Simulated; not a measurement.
Crystal: SrFe2As2.

```xyz
5
Lattice="-1.9622 1.9622 6.1822 1.9622 -1.9622 6.1822 1.9622 1.9622 -6.1822" Properties=species:S:1:pos:R:3 pbc="T T T"
Sr    0.0000    0.0000    0.0000
As    0.0000    0.0000    7.9132
As    0.0000    0.0000    4.4512
Fe    0.0000    1.9621    3.0911
Fe    1.9622    0.0000    3.0911
```

Base run:

| Quantity | Value |
| --- | --- |
| Program | unnamed code |
| Functional | PBEsol |
| Potentials or basis | built-in PAW |
| Cutoff | 420 eV (not typed: the program's choice for these potentials) |
| k mesh | 10 × 10 × 10 |
| Occupations | fermi-dirac, width 0.05 eV |
| Spin | collinear spin, ferrimagnetic start |
| Starting moments | [0.0, 0.0, 0.0, 3.0, -1.5] μB |

Its results: band gap on the k mesh none (metal or under the smearing width); pressure -5.8 GPa; largest force 0.931 eV/Å.

Problem. The run is repeated on the same cell with these changes: spin from collinear spin, ferrimagnetic start to no spin polarisation. What comes out?

Solution. Band gap on the k mesh none (metal or under the smearing width); pressure -9.5 GPa; largest force 1.585 eV/Å.

Caveats: the PAW data sets come from PBE, with cores solved anew for the run's functional, which leaves a small shift of forces and pressure; forces of over 1 eV/Å show positions far from the minimum, so gaps and moduli don't describe the material at rest (some runs).

Run times: of two timed runs behind this (PBEsol single point; inputs of 5 atoms), the shorter needed 13 s of wall time and the longer 83 s, on 2 threads of Arm Neoverse V2. Launch command: `dft run input.yaml --threads 2 --pin off --max-ram 5632MiB --backend cpu --events-out ev --progress --plain --runs-dir out`. The hosts were shared with other jobs. The program was a development build.
